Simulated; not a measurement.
# Cr (Im-3m): notebook

The runs below take Cr through relaxation of cell and atoms, with rPW86-PBE+rVV10, HSE03.

Program: an electronic-structure code. These are calculated values, not measurements. Logs are shortened: lines on timing, memory, paths and dates and some standing lists are left out, and cuts for length are marked.

## (1) Starting point

Symmetry: Im-3m, No. 229, cubic system. The conventional cell has a = 2.969 Å, b = 2.969 Å, c = 2.969 Å, α = 90.00°, β = 90.00°, γ = 90.00°. Cr (site symmetry m-3m) is surrounded by 8 Cr at 2.57 Å.

## (2) Relaxation of cell and atoms, rPW86-PBE+rVV10, collinear spin, random start

The input, run.py:

```python
import json

import ase.io
import numpy as np
import spglib

import dft as az

atoms = ase.io.read("Cr.cif")
cell, frac, numbers = spglib.find_primitive((atoms.cell[:], atoms.get_scaled_positions(), atoms.numbers), symprec=1e-5)
atoms = ase.Atoms(numbers, cell=cell, scaled_positions=frac, pbc=True)
atoms.set_initial_magnetic_moments([1.87])

calculation = (
    az.Crystal.from_ase(atoms)
    .calculation()
    .kpoints(12, 12, 12)
    .functional(exchange="rpw86", correlation="pbe", dispersion="rvv10")
    .pseudopotentials(kind="paw")
    .spin("collinear")
    .occupations(method="gaussian", width=0.1)
    .relax(force_tolerance=0.01, max_steps=40, cell=True, stress_tolerance=0.05)
    .forces()
    .stress()
)
outcome = calculation.run(threads=2, events_out="events.jsonl")

report = outcome.report
for line in open("events.jsonl"):
    event = json.loads(line)
    if event["event"] == "scf_iter":
        d = event["data"]
        print(f"SCF {d['iter']:3d}  HF = {d['harris_foulkes_ev']:.6f} eV  dr2 = {d['dr2_ev']:.2e} eV")
    elif event["event"] in ("relax_step", "md_step"):
        d = event["data"]
        print(f"{event['event']} {d['step']:3d}  E = {d['lagrangian_ev']:.6f} eV")
np.set_printoptions(precision=5, suppress=True, linewidth=110)
print("converged:", report["converged"], "after", report["n_iterations"], "iterations")
print(f"free energy {report['free_energy_ev']:.6f} eV, Fermi level {report['fermi_energy_ev']:.4f} eV")
for key in ("band_edges_ev", "magnetization_mub", "site_moments_mub", "site_moments_nc_mub", "forces_ev_ang",
                "stress_gpa"):
    if report.get(key) is not None:
        print(key, np.array(report[key]), sep="\n")
```

The input, Cr.cif:

```cif
data_Cr
_cell_length_a 2.96889936
_cell_length_b 2.96889936
_cell_length_c 2.96889936
_cell_angle_alpha 90.00000000
_cell_angle_beta 90.00000000
_cell_angle_gamma 90.00000000
_space_group_name_H-M_alt 'Im-3m'
_space_group_name_Hall '-I 4 2 3'
_space_group_IT_number 229
loop_
_space_group_symop_operation_xyz
'x,y,z'
'-x,-y,-z'
'-y,x,z'
'y,-x,-z'
'-x,-y,z'
'x,y,-z'
'y,-x,z'
'-y,x,-z'
'x,-y,-z'
'-x,y,z'
'-y,-x,-z'
'y,x,z'
'-x,y,-z'
'x,-y,z'
'y,x,-z'
'-y,-x,z'
'z,x,y'
'-z,-x,-y'
'z,-y,x'
'-z,y,-x'
'z,-x,-y'
'-z,x,y'
'z,y,-x'
'-z,-y,x'
'-z,x,-y'
'z,-x,y'
'-z,-y,-x'
'z,y,x'
'-z,-x,y'
'z,x,-y'
'-z,y,x'
'z,-y,-x'
'y,z,x'
'-y,-z,-x'
'x,z,-y'
'-x,-z,y'
'-y,z,-x'
'y,-z,x'
'-x,z,y'
'x,-z,-y'
'-y,-z,x'
'y,z,-x'
'-x,-z,-y'
'x,z,y'
'y,-z,-x'
'-y,z,x'
'x,-z,y'
'-x,z,-y'
'x+1/2,y+1/2,z+1/2'
'-x+1/2,-y+1/2,-z+1/2'
'-y+1/2,x+1/2,z+1/2'
'y+1/2,-x+1/2,-z+1/2'
'-x+1/2,-y+1/2,z+1/2'
'x+1/2,y+1/2,-z+1/2'
'y+1/2,-x+1/2,z+1/2'
'-y+1/2,x+1/2,-z+1/2'
'x+1/2,-y+1/2,-z+1/2'
'-x+1/2,y+1/2,z+1/2'
'-y+1/2,-x+1/2,-z+1/2'
'y+1/2,x+1/2,z+1/2'
'-x+1/2,y+1/2,-z+1/2'
'x+1/2,-y+1/2,z+1/2'
'y+1/2,x+1/2,-z+1/2'
'-y+1/2,-x+1/2,z+1/2'
'z+1/2,x+1/2,y+1/2'
'-z+1/2,-x+1/2,-y+1/2'
'z+1/2,-y+1/2,x+1/2'
'-z+1/2,y+1/2,-x+1/2'
'z+1/2,-x+1/2,-y+1/2'
'-z+1/2,x+1/2,y+1/2'
'z+1/2,y+1/2,-x+1/2'
'-z+1/2,-y+1/2,x+1/2'
'-z+1/2,x+1/2,-y+1/2'
'z+1/2,-x+1/2,y+1/2'
'-z+1/2,-y+1/2,-x+1/2'
'z+1/2,y+1/2,x+1/2'
'-z+1/2,-x+1/2,y+1/2'
'z+1/2,x+1/2,-y+1/2'
'-z+1/2,y+1/2,x+1/2'
'z+1/2,-y+1/2,-x+1/2'
'y+1/2,z+1/2,x+1/2'
'-y+1/2,-z+1/2,-x+1/2'
'x+1/2,z+1/2,-y+1/2'
'-x+1/2,-z+1/2,y+1/2'
'-y+1/2,z+1/2,-x+1/2'
'y+1/2,-z+1/2,x+1/2'
'-x+1/2,z+1/2,y+1/2'
'x+1/2,-z+1/2,-y+1/2'
'-y+1/2,-z+1/2,x+1/2'
'y+1/2,z+1/2,-x+1/2'
'-x+1/2,-z+1/2,-y+1/2'
'x+1/2,z+1/2,y+1/2'
'y+1/2,-z+1/2,-x+1/2'
'-y+1/2,z+1/2,x+1/2'
'x+1/2,-z+1/2,y+1/2'
'-x+1/2,z+1/2,-y+1/2'
loop_
_atom_site_label
_atom_site_type_symbol
_atom_site_symmetry_multiplicity
_atom_site_Wyckoff_symbol
_atom_site_fract_x
_atom_site_fract_y
_atom_site_fract_z
_atom_site_occupancy
Cr1 Cr 2 a 0.0000000000 0.0000000000 0.0000000000 1
```

Potentials or basis: built-in PAW.

Started as:

```bash
$ python run.py
```

Standard output:

```text
DeckWarning: basis.ecutwfc = 420 eV, auto-derived from the records' recommended cutoffs: set by Cr (normal level)
PlacementWarning: RAYON_NUM_THREADS=2 ignored (pool sized by the plan → 2); use plan(threads=…)
RunWarning: the starting moments were not kept: the SCF closed with an absolute magnetisation of 1.6e-6 μB, where they sum to 1.87 μB in size (1 site). That is at most 0.1 of that sum. Measured as dr2_m measures the in/out step, that magnetisation stands 1.0e-12 eV from none, at or under the dr2_threshold of 1.0e-7 eV: it is no larger than a step whose dr2_m would equal this threshold. The system may hold no moment; this SCF sho [...]
RunWarning: the starting moments were not kept: the SCF closed with an absolute magnetisation of 1.3e-6 μB, where they sum to 1.87 μB in size (1 site). That is at most 0.1 of that sum. Measured as dr2_m measures the in/out step, that magnetisation stands 8.3e-13 eV from none, at or under the dr2_threshold of 1.0e-7 eV: it is no larger than a step whose dr2_m would equal this threshold. The system may hold no moment; this SCF sho [...]
RunWarning: the starting moments were not kept: the SCF closed with an absolute magnetisation of 1.7e-7 μB, where they sum to 1.87 μB in size (1 site). That is at most 0.1 of that sum. Measured as dr2_m measures the in/out step, that magnetisation stands 1.3e-14 eV from none, at or under the dr2_threshold of 1.0e-7 eV: it is no larger than a step whose dr2_m would equal this threshold. The system may hold no moment; this SCF sho [...]
RunWarning: the starting moments were not kept: the SCF closed with an absolute magnetisation of 3.0e-7 μB, where they sum to 1.87 μB in size (1 site). That is at most 0.1 of that sum. Measured as dr2_m measures the in/out step, that magnetisation stands 4.8e-14 eV from none, at or under the dr2_threshold of 1.0e-7 eV: it is no larger than a step whose dr2_m would equal this threshold. The system may hold no moment; this SCF sho [...]
RunWarning: the starting moments were not kept: the SCF closed with an absolute magnetisation of 2.7e-10 μB, where they sum to 1.87 μB in size (1 site). That is at most 0.1 of that sum. Measured as dr2_m measures the in/out step, that magnetisation stands 3.1e-20 eV from none, at or under the dr2_threshold of 1.0e-11 eV: it is no larger than a step whose dr2_m would equal this threshold. The system may hold no moment; this SCF s [...]
SCF   1  HF = -3399.851172 eV  dr2 = 5.26e+00 eV
SCF   2  HF = -3398.322223 eV  dr2 = 2.14e-01 eV
SCF   3  HF = -3399.085075 eV  dr2 = 5.29e-02 eV
SCF   4  HF = -3398.799449 eV  dr2 = 2.58e-02 eV
SCF   5  HF = -3398.792425 eV  dr2 = 7.62e-05 eV
SCF   6  HF = -3398.792399 eV  dr2 = 5.87e-05 eV
SCF   7  HF = -3398.792484 eV  dr2 = 2.27e-07 eV
SCF   8  HF = -3398.792487 eV  dr2 = 4.05e-07 eV
SCF   9  HF = -3398.792487 eV  dr2 = 1.38e-09 eV
SCF  10  HF = -3398.792487 eV  dr2 = 8.09e-10 eV
SCF  11  HF = -3398.792487 eV  dr2 = 6.00e-11 eV
relax_step   1  E = -3398.792487 eV
SCF   1  HF = -3398.903427 eV  dr2 = 8.58e-02 eV
SCF   2  HF = -3398.869896 eV  dr2 = 2.57e-03 eV
SCF   3  HF = -3398.882919 eV  dr2 = 1.08e-03 eV
SCF   4  HF = -3398.897343 eV  dr2 = 8.74e-04 eV
SCF   5  HF = -3398.900321 eV  dr2 = 4.98e-05 eV
SCF   6  HF = -3398.900492 eV  dr2 = 7.84e-06 eV
SCF   7  HF = -3398.900497 eV  dr2 = 6.29e-08 eV
SCF   8  HF = -3398.900497 eV  dr2 = 7.71e-09 eV
SCF   9  HF = -3398.900497 eV  dr2 = 5.76e-11 eV
relax_step   2  E = -3398.900497 eV
SCF   1  HF = -3398.900896 eV  dr2 = 9.31e-04 eV
SCF   2  HF = -3398.900833 eV  dr2 = 5.98e-04 eV
SCF   3  HF = -3398.900723 eV  dr2 = 1.23e-05 eV
SCF   4  HF = -3398.901025 eV  dr2 = 1.39e-05 eV
SCF   5  HF = -3398.901081 eV  dr2 = 1.55e-06 eV
SCF   6  HF = -3398.901085 eV  dr2 = 1.68e-07 eV
SCF   7  HF = -3398.901086 eV  dr2 = 3.61e-11 eV
SCF   8  HF = -3398.901086 eV  dr2 = 3.33e-12 eV
relax_step   3  E = -3398.901086 eV
SCF   1  HF = -3398.901116 eV  dr2 = 2.56e-05 eV
SCF   2  HF = -3398.901114 eV  dr2 = 1.62e-05 eV
SCF   3  HF = -3398.901111 eV  dr2 = 3.42e-07 eV
SCF   4  HF = -3398.901119 eV  dr2 = 3.56e-07 eV
SCF   5  HF = -3398.901120 eV  dr2 = 5.00e-08 eV
SCF   6  HF = -3398.901120 eV  dr2 = 3.43e-08 eV
relax_step   4  E = -3398.901120 eV
SCF   1  HF = -3398.900676 eV  dr2 = 1.85e-06 eV
SCF   2  HF = -3398.900694 eV  dr2 = 3.71e-07 eV
SCF   3  HF = -3398.900696 eV  dr2 = 3.32e-08 eV
SCF   4  HF = -3398.900697 eV  dr2 = 3.88e-08 eV
SCF   5  HF = -3398.900697 eV  dr2 = 1.48e-08 eV
SCF   6  HF = -3398.900697 eV  dr2 = 3.48e-10 eV
SCF   7  HF = -3398.900697 eV  dr2 = 1.86e-12 eV
SCF   8  HF = -3398.900697 eV  dr2 = 6.46e-15 eV
relax_step   5  E = -3398.900697 eV
converged: True after 8 iterations
free energy -3398.900697 eV, Fermi level 19.2449 eV
magnetization_mub
-2.6685320619890263e-11
site_moments_mub
[0.]
forces_ev_ang
[[-0. -0.  0.]]
stress_gpa
[[ 0.0067 -0.      0.    ]
 [ 0.      0.0067  0.    ]
 [ 0.     -0.      0.0067]]
```

Wall time 4.2 s (2 threads of Intel Xeon 6975P-C (Granite Rapids), shared host); peak memory 0.46 GiB.

Results:

* Free energy: -3398.9007 eV
* Relaxed volume: 11.70 Å³/atom
* Relaxed cell: a = 2.477 Å, b = 2.477 Å, c = 2.477 Å, α = 109.47°, β = 109.47°, γ = 109.47°
* Space group after relaxing (to 0.05 Å): Im-3m (No. 229)
* Energy gained by relaxing: 108.2 meV/atom
* Ionic steps: 5
* Pressure after relaxing: 0.0 GPa
* Net moment: 0.00 μB per cell
* Absolute moment: 0.00 μB per cell

Step by step:
```csv
step,energy change (eV),largest force (eV/Å),volume (Å³)
1,0.0000,0.0000,13.08
2,-0.1080,0.0000,11.60
3,-0.1086,0.0000,11.71
4,-0.1086,0.0000,11.70
5,-0.1082,0.0000,11.70
```

Final structure:
```yaml
crystal:
  lattice:
    - [-1.42994, 1.42994, 1.42994]
    - [1.42994, -1.42994, 1.42994]
    - [1.42994, 1.42994, -1.42994]
  atoms:
    - { symbol: Cr, position: [0.00000, 0.00000, 0.00000] }
```

Caveat: the potentials were made for another functional, which shifts forces and pressure; the starting moments collapsed, and a magnetic state may lie lower; the starting moments weren't kept.

## (3) Relaxation of cell and atoms, HSE03, collinear spin, ferromagnetic start

The input, input.yaml:

```yaml
crystal:
  lattice:
    - [-1.4844496776, 1.4844496776, 1.4844496776]
    - [1.4844496776, -1.4844496776, 1.4844496776]
    - [1.4844496776, 1.4844496776, -1.4844496776]
  atoms:
    - { symbol: Cr, position: [0.0, 0.0, 0.0], spin: 3.0 }
hamiltonian:
  xc: { exchange: pbe, correlation: pbe, exx: { coeff: 0.25, omega: 0.3 } }
  pseudopotentials: { kind: paw }
magnetization:
  spin_polarized: true
kpoints:
  mp_grid: { grid: [6, 6, 6] }
scf:
  occupations: { method: fermi_dirac, width: 0.05 }
output:
  forces: true
  stress: true
  write_density: true
  write_potential: true
  elf: true
  volumetric_format: npy
relax:
  f_tol: 0.01
  max_steps: 40
  cell: { stress_tol: 0.05 }
```

Potentials or basis: built-in PAW.

Started as:

```bash
$ dft run input.yaml --threads 2 --pin off --max-ram 5632MiB --backend cpu --events-out ev --progress --plain --runs-dir out
```

It took 1.9 min on 2 threads of Arm Neoverse N1, shared host; peak memory 0.47 GiB.

Results (log left out):

```
Free energy                            : -3375.7524 eV
Relaxed volume                         : 11.05 Å³/atom
Relaxed cell                           : a = 2.430 Å, b = 2.430 Å, c = 2.430 Å, α = 109.47°, β = 109.47°, γ = 109.47°
Space group after relaxing (to 0.05 Å) : Im-3m (No. 229)
Energy gained by relaxing              : 251.9 meV/atom
Ionic steps                            : 8
Pressure after relaxing                : 0.0 GPa
Band gap on the k mesh                 : none (metal or under the smearing width)
Net moment                             : 0.00 μB per cell
Absolute moment                        : 0.00 μB per cell
```

Step by step:
```csv
step,energy change (eV),largest force (eV/Å),volume (Å³)
1,0.0000,0.0000,13.08
2,-0.2504,0.0000,11.26
3,-0.2539,0.0000,10.97
4,-0.2543,0.0000,11.05
5,-0.2543,0.0000,11.05
6,-0.2519,0.0000,11.05
7,-0.2519,0.0000,11.05
8,-0.2519,0.0000,11.05
```

Final structure:
```cif
data_structure
_symmetry_space_group_name_H-M 'P 1'
_symmetry_Int_Tables_number 1
_cell_length_a 2.4305
_cell_length_b 2.4305
_cell_length_c 2.4305
_cell_angle_alpha 109.471
_cell_angle_beta 109.471
_cell_angle_gamma 109.471
_cell_volume 11.05
loop_
_atom_site_label
_atom_site_type_symbol
_atom_site_fract_x
_atom_site_fract_y
_atom_site_fract_z
_atom_site_occupancy
Cr1 Cr 0.00000 0.00000 0.00000 1
```

Levels at points of the mesh, in eV from the Fermi level:
Spin up:
| k point | band 5 | band 6 | band 7 | band 8 | band 9 | band 10 |
| --- | --- | --- | --- | --- | --- | --- |
| (0.00, 0.00, 0.00) | -9.29 | -1.63 | -1.63 | -1.63 | 1.95 | 1.95 |
| (0.00, 0.00, -0.50) | -5.61 | -3.51 | 0.87 | 1.76 | 2.30 | 3.23 |
| (-0.50, -0.50, -0.50) | -5.22 | -5.22 | 2.79 | 2.79 | 2.79 | 11.53 |
Spin down:
| k point | band 5 | band 6 | band 7 | band 8 | band 9 | band 10 |
| --- | --- | --- | --- | --- | --- | --- |
| (0.00, 0.00, 0.00) | -9.29 | -1.63 | -1.63 | -1.63 | 1.95 | 1.95 |
| (0.00, 0.00, -0.50) | -5.61 | -3.51 | 0.87 | 1.76 | 2.30 | 3.23 |
| (-0.50, -0.50, -0.50) | -5.22 | -5.22 | 2.79 | 2.79 | 2.79 | 11.53 |

Caveat: the k mesh is coarse (spacing up to 0.50 Å⁻¹), so the values aren't converged, least of all with exact exchange; the magnetic or orbital state may not be the lowest; the volume moved by over 15 %; the starting moments collapsed, and a magnetic state may lie lower; the plane-wave basis is chosen anew once the cell has moved, so the energies of steps on either side of that aren't comparable; the PAW data sets come from PBE, with cores solved anew for the run's functional, which leaves a small shift of forces and pressure; the starting moments weren't kept.
